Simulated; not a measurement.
## CaS (Oldhamite): the effect of functional

Crystal: CaS (Oldhamite).

```xyz
2
Lattice="0.0000 2.8804 2.8804 2.8804 0.0000 2.8804 2.8804 2.8804 0.0000" Properties=species:S:1:pos:R:3 pbc="T T T"
Ca    0.0000    0.0000    0.0000
S     2.8804    2.8804    2.8804
```

The cell isn't the ideal one: volume scaled by 1.04.

Alike in all runs:

```yaml
Program: an electronic-structure code
Task: single point
Potentials_or_basis: all-electron LAPW, scalar-relativistic
Cutoff: 162 eV (chosen from the basis error)
Basis_error_allowed: 0.001 eV/atom
k_mesh: 8 × 8 × 8
Occupations: fermi-dirac, width 0.05 eV
Spin: no spin polarisation
```

```tsv
functional	gap on the mesh (eV)	pressure (GPa)
LDA	?	?
PBEsol	2.32	-3.6
r2SCAN	2.88	-2.0
```

Question: What does the run with functional LDA give?

Answer: gap on the mesh 2.23 eV; pressure -5.7 GPa.

A k mesh can miss the band edges.

Wall times with 2 atoms in the input: LDA single point, 3.4 s; PBEsol single point, 4.5 s; r2SCAN single point, 5.6 s. They ran on one thread of AMD EPYC 7R43 (Zen 3). This isn't a like-for-like benchmark. The hosts were shared, and the program was a development build.
